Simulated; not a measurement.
A plane-wave DFT run (scalar-relativistic PAW potentials unless the input names others): input and command.

```yaml
crystal:
  lattice:
    - [1.4611460723, -5.5244708158, 0.0]
    - [1.4611460723, 5.5244708158, 0.0]
    - [0.0, 0.0, 2.93248761]
  atoms:
    - { symbol: Al, position: [0.0, 0.0, 0.0] }
    - { symbol: Cr, position: [0.6481167343, 0.3518832657, 0.5] }
    - { symbol: Cr, position: [0.3518832657, 0.6481167343, 0.5] }
    - { symbol: B, position: [0.7942536009, 0.2057463991, 0.0] }
    - { symbol: B, position: [0.2057463991, 0.7942536009, 0.0] }
basis:
  ecutwfc: "80 eV"
kpoints:
  mp_grid: { grid: [12, 12, 12] }
hamiltonian:
  xc: pbe
scf:
  occupations: { method: gaussian, width: 0.1 }
  max_iter: 50
output:
  forces: true
  eigenvalues: true
  stress: true
```

```bash
dft run input.yaml --threads 1 --pin off --max-ram 2560MiB --backend cpu --events-out ev --progress --plain --runs-dir out
```

Abridged log:
```
Pseudopotentials: kind: paw
Pseudopotential: Al, paw, valence charge 3, recommended cutoff 420 eV (normal)
Pseudopotential: Cr, paw, valence charge 14, recommended cutoff 420 eV (normal)
Pseudopotential: B, paw, valence charge 3, recommended cutoff 420 eV (normal)
Functional definition: PBE
Crystal: 5 atoms, lattice volume = 47.342 Å³
Basis set: ecut = 80 eV, 75 PW (Γ), exchange–correlation on 36×36×18 points (8 copies of the dense FFT grid, shifted against one another)
Bands: 24, of which v1, the nominal top of the filled ones, is band 19 counted from 1 (18 counted from 0)
Symmetry: 8 space group operations
Space group: Cmmm (ITA 65), of the structure as read, at distance tolerance 3.6e-5 Å
k-points: 301 of 1728
Initial density: superposition of atomic densities (neutral atoms: chi_scale 0, normalization atom), corrected by the library's trained network
Initial wavefunctions: pseudopotential atomic-orbital guess
Functional: x = pbe(κ = 0.804, μ = 0.21951497), c = pbe(β = 0.06672455)
SCF iter   1: F=—  HF=-7294.337634 eV  |F-HF|=—  |Δ(HF+E_count)|=         —  Δρ=1.08e0  dr2=4.10e2  ethr=1.77e-3  ⟨swp⟩=1.0  Hψ=23140  notcnv=0
SCF iter   2: F=—  HF=-7120.132458 eV  |F-HF|=—  |Δ(HF+E_count)|=    1.74e2  Δρ=6.67e-1  dr2=1.63e2  ethr=1.77e-3  ⟨swp⟩=3.8  Hψ=19417  notcnv=0  defer=293
SCF iter   3: F=—  HF=-7010.923999 eV  |F-HF|=—  |Δ(HF+E_count)|=    1.09e2  Δρ=8.41e-2  dr2=2.76e0  ethr=1.77e-3  ⟨swp⟩=5.2  Hψ=24978  notcnv=0  defer=332
SCF iter   4: F=—  HF=-7012.220051 eV  |F-HF|=—  |Δ(HF+E_count)|=    1.30e0  Δρ=2.35e-2  dr2=1.92e-1  ethr=1.77e-3  ⟨swp⟩=2.8  Hψ=15877  notcnv=0  defer=301
SCF iter   5: F=—  HF=-7012.140786 eV  |F-HF|=—  |Δ(HF+E_count)|=   7.93e-2  Δρ=4.13e-3  dr2=1.35e-2  ethr=5.20e-4  ⟨swp⟩=2.3  Hψ=11506  notcnv=0  defer=303
SCF iter   6: F=—  HF=-7012.136713 eV  |F-HF|=—  |Δ(HF+E_count)|=   4.07e-3  Δρ=8.40e-4  dr2=7.43e-4  ethr=3.65e-5  ⟨swp⟩=2.1  Hψ=9484  notcnv=0  defer=302
SCF iter   7: F=—  HF=-7012.136487 eV  |F-HF|=—  |Δ(HF+E_count)|=   2.26e-4  Δρ=2.30e-4  dr2=3.70e-5  ethr=2.01e-6  ⟨swp⟩=2.0  Hψ=9327  notcnv=0  defer=302
SCF iter   8: F=—  HF=-7012.148682 eV  |F-HF|=—  |Δ(HF+E_count)|=   1.22e-2  Δρ=1.32e-4  dr2=8.45e-6  ethr=1.00e-7  ⟨swp⟩=2.7  Hψ=13840  notcnv=0  defer=304
SCF iter   9: F=—  HF=-7012.148679 eV  |F-HF|=—  |Δ(HF+E_count)|=   2.18e-6  Δρ=2.84e-5  dr2=2.97e-7  ethr=2.28e-8  ⟨swp⟩=2.1  Hψ=9149  notcnv=0  defer=304
SCF iter  10: F=-7012.148679 eV  HF=-7012.148679 eV  |F-HF|=7.84e-9  |Δ(HF+E_count)|=   4.61e-8  Δρ=5.50e-6  dr2=1.79e-8  ethr=2.70e-10  ⟨swp⟩=10.1  Hψ=32974  notcnv=0
SCF 1 converged in 10 iterations: F = -7012.148679 eV  dr2 = 1.79e-8
SCF converged after 10 iterations
Free energy (F): -7012.148679 eV
Harris-Foulkes:  -7012.148679 eV  (|F-HF|=7.84e-9)
Internal energy: -7012.137716 eV  (E = F + TS)
E sigma→0 (E₀):  -7012.143198 eV
Entropy (-TS):   -0.010963 eV (-2.193 meV/atom)
Fermi energy:    19.369652 eV
--- Forces (eV/Å), atoms counted from 1 ---
  atom   1  Al     0.00000000     0.00000000     0.00000000
  atom   2  Cr     0.00000000   -13.90705611     0.00000000
  atom   3  Cr     0.00000000    13.90705611     0.00000000
  atom   4  B      0.00000000    -0.64239294     0.00000000
  atom   5  B      0.00000000     0.64239294     0.00000000
--- Stress (GPa, compression-positive) ---
     -160.545374       0.000000       0.000000
        0.000000    -212.545535       0.000000
        0.000000       0.000000    -188.348620
  P = ⅓ Tr σ = -187.1465 GPa (-1871.465 kbar)
```

Task: What is wrong with this input?

Result: The fault is a cutoff far too low (basis.ecutwfc: 420 → "80 eV", the first being the value of the sound run). Setting it back cures it. The log, from which this was withheld above, says: «Warning: basis.ecutwfc = 80 eV is below the records' recommended 420 eV, and the density's cutoff is lower with it unless basis.ecutrho_ratio is high enough to keep the records' density cutoff: compare with a run at a higher cutoff» The run converged all the same, with an energy at zero smearing 119.0 eV/atom above the reference's, pressure -187.15 GPa, largest force 13.907 eV/Å, no gap on the mesh, so convergence alone doesn't show that an input is right. A reference run from the same start on usual settings converged with pressure 0.02 GPa, largest force 0.000 eV/Å, no gap on the mesh.

The run took 4 s on 1 thread of Intel(R) Xeon(R) 6975P-C (Granite Rapids), on a shared host, peak memory 0.46 GiB.